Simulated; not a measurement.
A run of the program is set up as follows.

input.yaml

```yaml
crystal:
  lattice:
    - [3.5624185427, 0.0, 0.0]
    - [-1.7812092714, 3.0851449569, 0.0]
    - [0.0, 0.0, 31.56326574]
  atoms:
    - { symbol: Te, position: [0.0, 0.0, 0.05676208] }
    - { symbol: Te, position: [0.3333333333, 0.6666666667, 0.28898622] }
    - { symbol: Te, position: [0.3333333333, 0.6666666667, 0.82440425] }
    - { symbol: Te, position: [0.3333333333, 0.6666666667, 0.17559575] }
    - { symbol: Te, position: [0.3333333333, 0.6666666667, 0.71101378] }
    - { symbol: Te, position: [0.0, 0.0, 0.94323792] }
    - { symbol: Mo, position: [0.3333333333, 0.6666666667, 0.0] }
    - { symbol: Mo, position: [0.0, 0.0, 0.23230601] }
    - { symbol: Mo, position: [0.0, 0.0, 0.76769399] }
hamiltonian:
  xc: rpbe
  pseudopotentials: { kind: paw }
kpoints:
  mp_grid: { grid: [9, 9, 1] }
scf:
  occupations: { method: fermi_dirac, width: 0.05 }
output:
  forces: true
  stress: true
  eigenvalues: true
  write_density: true
  write_potential: true
  elf: true
  volumetric_format: npy
relax:
  f_tol: 0.01
  max_steps: 40
  cell: { stress_tol: 0.05 }
```

Potentials or basis: built-in PAW.

The run is started by

```sh
$ dft run input.yaml --threads 4 --pin off --max-ram 11264MiB --backend cpu --events-out ev --progress --plain --runs-dir out
```

Problem. What does it give for the relaxed volume?

Solution. 42.03 Å³/atom.

Problem. What does it give for the relaxed cell?

Solution. a = 3.590 Å, b = 3.590 Å, c = 33.889 Å, α = 90.00°, β = 90.00°, γ = 120.00°.

Problem. Estimate the space group after relaxing (to 0.05 Å).

Solution. P-6m2 (No. 187).

Forces in eV/Å, atoms in the order of the input:
```
Te   0.000  0.000 -0.009
Te   0.000  0.000 -0.003
Te   0.000  0.000 -0.004
Te   0.000  0.000  0.004
Te   0.000  0.000  0.003
Te   0.000  0.000  0.009
Mo   0.000  0.000  0.000
Mo   0.000  0.000  0.000
Mo   0.000  0.000  0.000
```

Caveat: odd divisions of the mesh miss points on the zone boundary, where band edges often lie, so the gap on the mesh can be too wide; the plane-wave basis is chosen anew once the cell has moved, so the energies of steps on either side of that aren't comparable; spin-orbit coupling is left out, which moves the levels of the heavy elements; the PAW data sets come from PBE, with cores solved anew for the run's functional, which leaves a small shift of forces and pressure.

Timing: the RPBE cell relaxation behind this (9 atoms in its input) needed 3.9 min of wall time on 4 threads of Intel Xeon Platinum 8259CL (Skylake/Cascade Lake), with a peak memory of 1.2 GiB. The host was shared, so the time is rough. The program was a development build.
